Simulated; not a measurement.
## S on a Si site in Si

Theory: DFT PBE, scalar-relativistic, plane waves, PAW. Settings: 420 eV cutoff, 2×2×2 k-mesh, Gaussian smearing of 0.01 eV, collinear spin in charge +1 alone.

Host crystal, relaxed:

```
Si
1.0
     0.00000    2.73505    2.73505
     2.73505    0.00000    2.73505
     2.73505    2.73505    0.00000
Si
2
Direct
  0.75000 0.75000 0.75000
  0.50000 0.50000 0.50000
```

Supercell of 16 atoms, rows in host cell vectors: 0 -2 2; 0 0 2; -2 0 2. Atoms relax at the host's cell from a start displaced at random by 0.06 Å near the defect, so other minima may exist. The cell is small, so energies carry finite-size errors of tenths of an eV. The host's Kohn–Sham gap is 0.61 eV. Atoms are taken from and returned to the elements' standard states. Charged cells are corrected for image charges with the computed static dielectric tensor (mean 13.0) and aligned with the host's potential at far atoms (alignment terms reach 0.03 eV; the program doubts the alignment in some charges, where it is up to 0.03 eV). No band-filling term is added, and the Fermi level counts from the host's valence band top.

Defect: S on a Si site set at (0.750, 0.750, 0.750) of the host cell. Before relaxation its nearest neighbours are 4 Si at 2.37 Å.

| charge | E_f at the valence band top (eV) | over the neutral state (eV) | moment (μB) | largest move (Å) | atoms near the site |
| --- | --- | --- | --- | --- | --- |
| +2 | 0.85 | 0.44 | 0.00 | 0.12 | 3 Si at 2.47 Å, 1 Si at 2.48 Å |
| +1 | 0.12 | -0.28 | 0.25 | 0.14 | 1 Si at 2.47 Å, 2 Si at 2.48 Å, 1 Si at 2.49 Å |
| 0 | 0.40 | 0.00 | 0.00 | 0.11 | 3 Si at 2.47 Å, 1 Si at 2.48 Å |

Among the charges computed the stable one is +1 at the valence band top, changing to 0 at 0.28 eV. In charge +2 the extra carrier would gain by moving to a band edge of the host, so it isn't bound in the gap. Fractional moments come from partly filled bands of the small cell.

Cost: 4 runs of about 6.7 core-minutes in all, on Intel Xeon Processor @ 2.10GHz (Emerald Rapids) (shared hosts).